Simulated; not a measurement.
# Field gradients of Al8C3N4 from run to run

Cell of run 1: an entry of the Crystallography Open Database (COD).

```
CELL_PARAMETERS angstrom
1.60550 0.92694 18.35666
-1.60550 0.92694 18.35666
0.00000 -1.85387 18.35666
ATOMIC_POSITIONS crystal
Al 0.15020 0.15020 0.15020
Al 0.84980 0.84980 0.84980
Al 0.77600 0.77600 0.77600
Al 0.22400 0.22400 0.22400
Al 0.68510 0.68510 0.68510
Al 0.31490 0.31490 0.31490
Al 0.06340 0.06340 0.06340
Al 0.93660 0.93660 0.93660
C 0.81170 0.81170 0.81170
C 0.18830 0.18830 0.18830
C 0.00000 0.00000 0.00000
N 0.09920 0.09920 0.09920
N 0.90080 0.90080 0.90080
N 0.72120 0.72120 0.72120
N 0.27880 0.27880 0.27880
```

Sites (sets of like atoms) are named by element and the number of their first atom in this list.

Relaxed positions (PBE, cell held):

```
CELL_PARAMETERS angstrom
1.60550 0.92694 18.35666
-1.60550 0.92694 18.35666
0.00000 -1.85387 18.35666
ATOMIC_POSITIONS crystal
Al 0.15005 0.15005 0.15005
Al 0.84995 0.84995 0.84995
Al 0.77475 0.77475 0.77475
Al 0.22525 0.22525 0.22525
Al 0.68424 0.68424 0.68424
Al 0.31576 0.31576 0.31576
Al 0.06262 0.06262 0.06262
Al 0.93738 0.93738 0.93738
C 0.80999 0.80999 0.80999
C 0.19001 0.19001 0.19001
C 0.00000 0.00000 0.00000
N 0.09598 0.09598 0.09598
N 0.90402 0.90402 0.90402
N 0.71756 0.71756 0.71756
N 0.28244 0.28244 0.28244
```

All runs are DFT with the program (plane waves and PAW, scalar-relativistic unless spin–orbit coupling is named, Γ-centred meshes, Fermi–Dirac smearing where given) in this cell.

Run 1: PBE, gradients read without the response of the cores, atoms as given; 420 eV, 12×12×12 k-points, smearing 0.05 eV.
Run 2: PBE, gradients read without the response of the cores, atoms relaxed; 420 eV, 12×12×12 k-points, smearing 0.05 eV.
Run 3: r2SCAN, gradients read without the response of the cores, at the relaxed atoms; 500 eV, 12×12×12 k-points, smearing 0.05 eV.

Question: What does each run give, and what moves the gradients most?

Answer: 

```tsv
run	Al5 V_zz (η)	Al7 V_zz (η)	N14 V_zz (η)
1	-1.62 (0.00)	0.100 (0.00)	0.76 (0.00)
2	-3.37 (0.00)	-2.37 (0.00)	-0.52 (0.00)
3	-3.39 (0.00)	-2.40 (0.00)	-0.59 (0.00)
```

V_zz in 10²¹ V/m²; 3 of the 8 sets of like atoms are followed. Against run 1, the gradient tensors on these sites move by at most 2.47 in run 2 (Al7), 2.50 in run 3 (Al7). Taken one at a time, the positions of the atoms (as given or relaxed) move the tensors on these sites by up to 2.47 (largest principal value of the change, on Al7), the functional (r2SCAN with its higher cutoff) by 0.07 (N14).

In runs 1, 2, 3 there is no gap above 0.1 eV, so the gradients can move by 10 % or more with the k-mesh. In run 1 the atoms aren't at the calculated equilibrium (largest force 2.4 eV/Å).

Time and hardware: 3 timed runs behind this (inputs of 15 atoms) took 63 s to 5.6 min of wall time each, on one thread of Intel Xeon Platinum 8488C (Sapphire Rapids). Launch command: `dft run input.yaml --threads 1 --pin off --max-ram 3072MiB --backend cpu --events-out ev --progress --plain --runs-dir out`. The hosts were shared, so the times are rough. The program was a development build.
